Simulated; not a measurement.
Runs of the program on MgNi3C. It takes space group Pm-3m (No. 221, cubic). The conventional cell has a = 3.809 Å, b = 3.809 Å, c = 3.809 Å, α = 90.00°, β = 90.00°, γ = 90.00°. Ni (site symmetry 4/mmm) has 2 C at 1.90 Å as nearest neighbours. Around Mg (site symmetry m-3m) lie 12 Ni at 2.69 Å. C (site symmetry m-3m) has 6 Ni at 1.90 Å as nearest neighbours.

```tsv
task	level	spin	cell	smearing	gap on the mesh (eV)	pressure (GPa)	moment (μB)	relaxed volume (Å³/atom)
relaxation of cell and atoms	revPBE+D3(BJ)	collinear, ferromagnetic start	relaxed	fermi-dirac 0.05 eV	-	0.0	0.00	10.65
single point	PBEsol	collinear, ferromagnetic start	as given	gaussian 0.02 eV	none	-5.3	0.00	-
relaxation of cell and atoms	RPBE+D4	collinear, ferromagnetic start	relaxed	fermi-dirac 0.05 eV	none	0.0	0.00	(b)
relaxation of cell and atoms	revPBE+D4	collinear, ferromagnetic start	relaxed	fermi-dirac 0.05 eV	-	0.0	0.00	10.86
single point	RPBE	collinear, ferromagnetic start	as given	gaussian 0.02 eV	none	(a)	0.00	-
relaxation of cell and atoms	BLYP+D4	collinear, ferromagnetic start	relaxed	fermi-dirac 0.05 eV	-	0.0	0.00	11.01
relaxation of cell and atoms	BLYP+D3(BJ)	collinear, ferromagnetic start	relaxed	fermi-dirac 0.05 eV	-	0.0	0.00	10.74
electric field gradients	LDA	collinear, antiferromagnetic start	as given	gaussian 0.05 eV	none	(c)	0.00	-
```

Alike in all rows: potentials or basis built-in PAW; k mesh 7 × 7 × 7; cutoff (eV) 420.

Question: Estimate the missing entries.

Answer: (a) 5.8; (b) 10.88; (c) -11.2.

Caveats: the PAW data sets come from PBE, with cores solved anew for the run's functional, which leaves a small shift of forces and pressure; the starting moments weren't kept; the plane-wave basis is chosen anew once the cell has moved, so the energies of steps on either side of that aren't comparable (some runs); pairwise dispersion overbinds metals, which lowers pressure and volume (some runs).

A gap of «none» marks a metal or a gap under the smearing width.

Runs at the PBE level aren't shown here.

Run times: 8 timed runs behind this (inputs of 5 atoms) took 5.9 to 35 s of wall time each (median 13 s), on 2 threads of various Arm Neoverse and Intel Xeon processors. Among them: RPBE single point, 5.9 s; PBEsol single point, 7.4 s; BLYP+D4 cell relaxation, 9.7 s; RPBE+D4 cell relaxation, 14 s; revPBE+D3(BJ) cell relaxation, 16 s; revPBE+D4 cell relaxation, 16 s. Launch command: `dft run input.yaml --threads 2 --pin off --max-ram 5632MiB --backend cpu --events-out ev --progress --plain --runs-dir out`. This isn't a like-for-like benchmark. The hosts were shared, so the times are rough. The program was a development build.
